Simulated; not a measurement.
Runs of the program on LuH2. It takes space group Fm-3m (No. 225, cubic). The conventional cell has a = 5.033 Å, b = 5.033 Å, c = 5.033 Å, α = 90.00°, β = 90.00°, γ = 90.00°. Lu (site symmetry m-3m) is surrounded by 8 H at 2.18 Å. H (site symmetry -43m) is surrounded by 4 Lu at 2.18 Å.

```tsv
level	gap on the mesh (eV)	pressure (GPa)	relaxed volume (Å³/atom)
revPBE	none	0.0	10.76
RPBE	none	0.0	10.83
LDA	none	0.0	(a)
PBEsol	none	0.0	10.16
BLYP	none	0.0	(b)
```

Alike in all rows: task relaxation of cell and atoms; potentials or basis built-in PAW; no spin polarisation; cell relaxed; k mesh 9 × 9 × 9; cutoff (eV) 420; smearing fermi-dirac 0.05 eV.

Task: Estimate the missing entries.

Result: (a) 9.87; (b) 10.86.

Caveats: the plane-wave basis is chosen anew once the cell has moved, so the energies of steps on either side of that aren't comparable; the PAW data sets come from PBE, with cores solved anew for the run's functional, which leaves a small shift of forces and pressure.

A k mesh can miss the band edges, and the runs leave out spin-orbit coupling on Lu.

A gap of «none» marks a metal or a gap under the smearing width.

Runs at the PBE level aren't shown here.

Wall-clock times with 3 atoms in the input: revPBE cell relaxation, 3.6 s; RPBE cell relaxation, 4 s; BLYP cell relaxation, 4.2 s; PBEsol cell relaxation, 4.2 s; LDA cell relaxation, 4.5 s. They ran on 2 threads of Intel Xeon Platinum 8375C (Ice Lake). This isn't a like-for-like benchmark. The hosts were shared, so the times are rough. The program was a development build.
